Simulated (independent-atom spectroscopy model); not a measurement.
## CaSn: X-ray fluorescence

Material: CaSn, density 4.331 g/cm³ (from a DFT-relaxed cell). Simulated primary fluorescence of a thick homogeneous sample (Sherman equation, xraylib cascade cross sections); no secondary enhancement or detector response. Only a fixed set of main lines is modelled (Kα, Kβ; from Sc Lℓ, Lη, Lα, Lβ1-4,6,15, Lγ1-3; from Gd Mα and Mβ, which are rough), and Siegbahn partners within 80 eV are merged at their weighted mean. Lines under 1 keV or 0.3 % are left out.

Conditions: 40 keV photons, incidence 45°, take-off 45° from the surface.

```
energy (keV)  assignment  relative intensity  depth (μm)
       3.443    Sn Lα1,2                0.57         4.2
       3.663      Sn Lβ1                0.34         4.9
      25.044      Sn Kα2                52.9          64
      25.271      Sn Kα1               100.0          65
      28.471    Sn Kβ1,3                31.7          73
      29.112      Sn Kβ2                 6.1          74
```

The depth is the 1/e sampling depth of each line in this geometry.

No peak is listed for Ca: its lines are not excited, lie outside the range or fall under the cut.
